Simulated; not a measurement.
Independent-particle absorption of BaLiF₃ (Pm-3m, a = 4.035 Å, b = 4.035 Å, c = 4.035 Å, α = 90.00°, β = 90.00°, γ = 90.00°), no local fields or excitons, 0.1 eV broadening. Theory: DFT PBE, scalar-relativistic, plane waves, PAW.

Cutoff 420 eV; k points 6×6×6 on the computed 5-atom cell (Γ-centred); Gaussian smearing, width 0.02 eV; no spin polarisation. The spectrum is summed on a 9×9×9 mesh.

```xyz
5
Lattice="4.0347 0.0000 0.0000 0.0000 4.0347 0.0000 0.0000 0.0000 4.0347" Properties=species:S:1:pos:R:3 pbc="T T T"
Ba    0.0000    0.0000    0.0000
Li    2.0174    2.0174    2.0174
F     0.0000    2.0174    2.0174
F     2.0174    2.0174    0.0000
F     2.0174    0.0000    2.0174
```

photon energy (eV), ε2,zz and a bar:
```
      0.0       0.00
      0.4       0.00
      0.8       0.00
      1.2       0.00
      1.6       0.00
      2.0       0.00
      2.4       0.00
      2.8       0.00
      3.2       0.00
      3.6       0.00
      4.0       0.00
      4.4       0.00
      4.8       0.00
      5.2       0.00
      5.6       0.00
      6.0       0.00
      6.4       0.00
      6.8       0.00
      7.2       0.01
      7.6       0.30 ##
      8.0       0.74 #####
      8.4       1.85 ############
      8.8       2.83 ##################
      9.2       4.60 ##############################
      9.6       4.14 ###########################
     10.0       3.12 ####################
     10.4       2.51 ################
     10.8       4.02 ##########################
     11.2       2.27 ###############
     11.6       1.91 ############
     12.0       1.66 ###########
     12.4       1.63 ###########
     12.8       1.24 ########
     13.2       0.95 ######
     13.6       0.79 #####
     14.0       0.49 ###
```

The strongest peak lies near 9.4 eV. ε∞ (xx, yy, zz) = 2.7, 2.7, 2.7.

Symmetry holds off the tilts and polar distortions that many cubic perovskites undergo.

Cost: 1 run of about 0.73 core-minutes, on Arm Neoverse V1 (shared hosts).